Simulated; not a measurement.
FeS: experiment and calculation

**The experiment to reproduce.**

“FeS: Structure and Composition Relations to Superconductivity and Magnetism”, 2016, arxiv:1603.01598 reports, for a powder of FeS at 300 K: lattice constant a 3.4436 ± 0.0001 Å; lattice constant c 5.7262 ± 0.0002 Å.

How close the calculation comes is told below.

These are results of DFT PBE, scalar-relativistic, plane waves, PAW, not measurements.

Cutoff 420 eV; k points 15×15×8 on the computed 4-atom cell (Γ-centred); Gaussian smearing, width 0.10 eV; no spin polarisation.

Relaxed structure, symmetry kept:

```cif
data_structure
_symmetry_space_group_name_H-M 'P6_3/mmc'
_symmetry_Int_Tables_number 194
_cell_length_a 3.3301
_cell_length_b 3.3301
_cell_length_c 5.0909
_cell_angle_alpha 90.000
_cell_angle_beta 90.000
_cell_angle_gamma 120.000
_cell_volume 48.89
loop_
_atom_site_label
_atom_site_type_symbol
_atom_site_symmetry_multiplicity
_atom_site_Wyckoff_symbol
_atom_site_fract_x
_atom_site_fract_y
_atom_site_fract_z
_atom_site_occupancy
Fe1 Fe 2 a 0.00000 0.00000 0.00000 1
S1 S 2 c 0.33333 0.66667 0.25000 1
```

- Space group: P6_3/mmc (No. 194)
- Volume per atom: 12.22 Å³
- Formation energy from the elements' standard states (uncorrected): -0.248 eV/atom
- Kohn–Sham band gap: none (metal)
- Density of states at the Fermi level: 4.27 states/eV per cell
- Löwdin character within 0.5 eV of the Fermi level: Fe 3d 85 %, S 3p 11 %
- Bader charges (e): Fe (2 in the cell) 0.69, S (2 in the cell) -0.69

Spin polarisation was left out, and a magnetic state may lie lower.

A ferromagnetic start lost its moments in a first run, so spin was left out; other magnetic orders weren't tried.

A measured lattice constant a of FeS is 3.4436 Å (300 K; powder; the paper above); the calculated 3.330 Å misses it by -3.3 %. Measured lattice constant c of FeS: 5.7262 Å (300 K; powder; the paper above). This calculation gives 5.091 Å (-11.1 %). So large a difference can come from the functional (as between layers that it hardly binds), but also from another choice of axes, another phase or a misread value. The calculation is for 0 K without zero-point motion. The calculated magnetic order may not be the real one, and cell, gap and energy hang on it, so these differences aren't the functional's alone.

Cost: 1 run of about 0.87 core-minutes, on Arm Neoverse V2 (shared hosts).